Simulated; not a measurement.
Runs of the program on LiSi. The structure is cubic, space group Fd-3m (No. 227). Conventional cell: a = 6.221 Å, b = 6.221 Å, c = 6.221 Å, α = 90.00°, β = 90.00°, γ = 90.00°. Si (site symmetry -43m) is surrounded by 4 Si at 2.69 Å and 4 Li at 2.69 Å. Li (site symmetry -43m) is surrounded by 4 Si at 2.69 Å and 4 Li at 2.69 Å. The cell comes from a database or a generator and needn't be the stable form of this composition.

```tsv
level	k mesh	cutoff (eV)	gap on the mesh (eV)	pressure (GPa)	relaxed volume (Å³/atom)
LDA	7 × 7 × 7	420	none	0.0	14.04
r2SCAN	7 × 7 × 7	500	none	0.0	14.82
PBEsol	5 × 5 × 5	420	none	0.0	(b)
BLYP	7 × 7 × 7	420	none	0.0	16.36
PBEsol	7 × 7 × 7	420	none	0.0	(a)
```

Alike in all rows: task relaxation of cell and atoms; potentials or basis built-in PAW; no spin polarisation; cell relaxed; smearing fermi-dirac 0.05 eV.

Question: Estimate the missing entries.

Answer: (a) 14.55; (b) 14.06.

Caveats: the plane-wave basis is chosen anew once the cell has moved, so the energies of steps on either side of that aren't comparable; the PAW data sets come from PBE, with cores solved anew for the run's functional, which leaves a small shift of forces and pressure; the potentials were made for another functional, which shifts forces and pressure (some runs).

A k mesh can miss the band edges.

A gap of «none» marks a metal or a gap under the smearing width.

Not every run made on this cell is shown here.

Wall-clock times with 4 atoms in the input: LDA cell relaxation, 2.3 s; PBEsol cell relaxation (2 runs), 2.3 to 2.4 s each; BLYP cell relaxation, 3.3 s; r2SCAN cell relaxation, 6.5 s. They ran on 2 threads of Arm Neoverse V2 or Intel Xeon at 2.7 GHz. Each time covers all that its run computed. The hosts were shared, so the times are rough. The program was a development build.
